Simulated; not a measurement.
## SnSe: the effect of functional

Slab: SnSe, a slab with vacuum.

```
CELL_PARAMETERS angstrom
4.34172 0.00000 0.00000
0.00000 4.34172 0.00000
0.00000 0.00000 11.13532
ATOMIC_POSITIONS crystal
Sn 0.00000 0.50000 0.62777
Sn 0.50000 0.00000 0.37223
Se 0.00000 0.50000 0.38396
Se 0.50000 0.00000 0.61604
```

The cell isn't the ideal one: volume scaled by 1.04.

Alike in all runs:

- Program: an electronic-structure code
- Task: single point
- Potentials or basis: all-electron LAPW, scalar-relativistic
- Cutoff: 231 eV (chosen from the basis error)
- Basis error allowed: 0.002 eV/atom
- k mesh: 6 × 6 × 3
- Occupations: fermi-dirac, width 0.05 eV
- Spin: no spin polarisation

```tsv
functional	gap on the mesh (eV)	largest force (eV/Å)
LDA	?	?
PBEsol	1.51	0.36
r2SCAN	1.82	0.26
```

Q: What does the run with functional LDA give?

A: gap on the mesh 1.50 eV; largest force 0.49 eV/Å.

Caveats: spin-orbit coupling is left out, which moves the levels of the heavy elements.

A k mesh can miss the band edges.

Time and hardware: 3 timed runs behind this (inputs of 4 atoms) took 20 to 29 s of wall time each, on 2 threads of Arm Neoverse V1 or Arm Neoverse V2. The hosts were shared, so the times are rough. The program was a development build.
